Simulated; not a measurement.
## TiTe: the relaxed cell by functional

The starting cell is an entry of the Crystallography Open Database (1949):

```xyz
4
Lattice="3.8420 0.0000 0.0000 -1.9210 3.3273 0.0000 0.0000 0.0000 6.4030" Properties=species:S:1:pos:R:3 pbc="T T T"
Ti    0.0000    0.0000    0.0000
Ti    0.0000    0.0000    3.2015
Te    0.0000    2.2182    1.6007
Te    1.9210    1.1091    4.8022
```

Atoms and cell were relaxed at zero pressure with plane-wave PAW DFT (one set of PAW datasets, made under PBE, for all functionals; 420 eV, r2SCAN 500 eV; 10×10×5 Γ-centred mesh, fermi-dirac occupations of width 0.100 eV; no spin polarisation, no spin-orbit coupling, no dispersion correction), keeping the symmetry (P6_3/mmc, No. 194).

Which functional gives the smallest cell, and how wide is the spread?

The relaxed conventional cells:

```csv
functional,a (Å),c (Å),volume (Å³/atom),formation energy (eV/atom)
LDA,3.593,7.125,19.91,-0.722
PBEsol,3.620,7.203,20.43,-0.691
PBE,3.698,7.246,21.45,-0.606
r2SCAN,3.723,7.143,21.43,-0.689
the entry,3.842,6.403,20.46,–
```

LDA gives the smallest volume and PBE the largest, 7.7 % more, the usual order, since LDA overbinds and PBE's gradient terms loosen the lattice. Against the entry's volume: LDA -2.7 %, PBEsol -0.2 %, PBE +4.8 %, r2SCAN +4.7 %. No verdict is drawn from this: the entry is old or was flagged in a check, so the entry may be off as well as the functionals. The formation energies span 0.12 eV an atom, lowest under LDA.

Caveats: each relaxation keeps the start's symmetry, so a distorted cell may lie lower; computed cells are at 0 K with fixed nuclei, while the entry holds thermal expansion, often some tenths of a per cent in volume and more in soft crystals; no spin-orbit coupling, which moves formation energies of heavy elements; the relaxed cell lies far from the entry, by an error of the functional or of the entry; formation energies are at zero smearing against the elements' usual phases under the same functional, gases as free molecules, uncorrected.

Cost: 5 timed runs behind this (inputs of 4 atoms) took 22 to 48 s of wall time each (median 25 s), on 2 threads of Arm Neoverse V2. Launch command: `dft run input.yaml --threads 2 --pin off --max-ram 5632MiB --backend cpu --events-out ev --progress --plain --runs-dir out`. The hosts were shared with other jobs. The program was a development build.
